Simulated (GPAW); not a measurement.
Input of a GPAW 26.7.0 run:

File run.py:

```python
from ase.dft.bandgap import bandgap
from ase.io import read, write
from ase.parallel import parprint
from gpaw import GPAW, PW

atoms = read('GaAs.cif')

calc = GPAW(mode=PW(500),
            xc='PBE0',
            kpts={'size': (3, 3, 2), 'gamma': True},
            occupations={'name': 'fermi-dirac', 'width': 0.05},
            nbands=15,
            convergence={'density': 1e-05, 'energy': 1e-05},
            maxiter=60,
            txt='gpaw.txt')
atoms.calc = calc
energy = atoms.get_potential_energy()
forces = atoms.get_forces()
calc.write('gs.gpw')
write('result.traj', atoms)
parprint(f'Energy: {energy:.6f} eV')
parprint('Forces (eV/A):')
parprint(forces.round(4))
parprint('Fermi level:', round(calc.get_fermi_level(), 4), 'eV')
parprint(f'Gap: {bandgap(calc)[0]:.4f} eV, direct: {bandgap(calc, direct=True)[0]:.4f} eV')
```

The input GaAs.cif:

```cif
data_GaAs
_cell_length_a 3.99359044
_cell_length_b 3.99359044
_cell_length_c 6.58610919
_cell_angle_alpha 90.00000000
_cell_angle_beta 90.00000000
_cell_angle_gamma 120.00000000
_space_group_name_H-M_alt 'P1'
_space_group_name_Hall 'P 1'
_space_group_IT_number 1
loop_
_space_group_symop_operation_xyz
'x,y,z'
loop_
_atom_site_label
_atom_site_type_symbol
_atom_site_symmetry_multiplicity
_atom_site_Wyckoff_symbol
_atom_site_fract_x
_atom_site_fract_y
_atom_site_fract_z
_atom_site_occupancy
As1 As 1 a 0.6666666667 0.3333333333 0.8740159000 1
As2 As 1 a 0.3333333333 0.6666666667 0.3740159000 1
Ga1 Ga 1 a 0.6666666667 0.3333333333 0.4999841000 1
Ga2 Ga 1 a 0.3333333333 0.6666666667 0.9999841000 1
```

Potentials or basis: GPAW PAW data sets (gpaw-data 1.2.1), pw.

Run with:

```console
$ OMP_NUM_THREADS=1 mpirun -n 4 gpaw python run.py
```

Problem. What does it give for the largest force?

Solution. 0.045 eV/Å.

Problem. What does it give for the band gap on the k mesh?

Solution. 2.12 eV, direct.

Forces on the atoms (eV/Å):
```
As   0.000  0.000 -0.044
As   0.000  0.000 -0.045
Ga   0.000  0.000  0.044
Ga   0.000  0.000  0.045
```

Caveat: the k mesh is coarse (spacing up to 0.61 Å⁻¹), so the values aren't converged, least of all with exact exchange; exact exchange converges slowly with the k mesh, and this mesh is small; the PAW data sets were made with another functional, which shifts forces and pressure a little.

The PBE0 single point behind this (4 atoms in its input) needed 3.5 min of wall time on 4 MPI ranks of Arm Neoverse V2. The host was shared, so the time is rough.
